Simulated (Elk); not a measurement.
## SmS under changes of volume

One of the cells (25.920 Å³/atom); the others are scaled copies at fixed shape and fractional positions:

```
Sm S
1.0
     0.00000    2.95947    2.95947
     2.95947    0.00000    2.95947
     2.95947    2.95947    0.00000
Sm S
1 1
Cartesian
  2.9595 2.9595 2.9595
  0.0000 0.0000 0.0000
```

- Program: Elk 11.2.3 (patched build)
- Functional: PBEsol
- Potentials or basis: APW+lo converged
- rgkmax: 10
- k mesh: 8 × 8 × 8
- Occupations: fermi-dirac, width 0.05 eV
- Spin: collinear spin, ferromagnetic start
- Seed fields in the spheres: [5.0, 0.0] a.u.

| volume (Å³/atom) | energy over the lowest point (meV/atom) | moment (μB per cell) |
| --- | --- | --- |
| 23.887 | 0.00 | 5.92 |
| 24.396 | 8.63 | 5.94 |
| 24.904 | 20.46 | 5.95 |
| 25.920 | 52.32 | 5.97 |
| 26.429 | ? | ? |
| 26.937 | 93.67 | 5.98 |

What does the run at 26.429 Å³/atom give?

Energy over the lowest point 71.96 meV/atom; moment 5.97 μB per cell.

Worked out: A Birch-Murnaghan fit of order 3 (a polynomial in V^(-2/3)) to the other rows has no minimum within the range. It gives 71.95 meV/atom at 26.429 Å³/atom, against the run's 71.96. A straight line through the other rows of the moment, of slope 0.019 μB per Å³/atom, gives 5.98 μB, against the run's 5.97.

Energies are extrapolated to zero smearing.

Caveats: no other magnetic states were tried; the magnetic or orbital state may not be the lowest; without U or exact exchange the f levels are misplaced, which can close gaps and shift moments and volumes.

Timing: 6 timed runs behind this (PBEsol equation of state; inputs of 2 atoms) took 65 to 78 s of wall time each (median 70 s), on 4 threads of Intel Xeon 6975P-C (Granite Rapids). Launch command: `OMP_NUM_THREADS=4 elk`. The hosts were shared with other jobs.
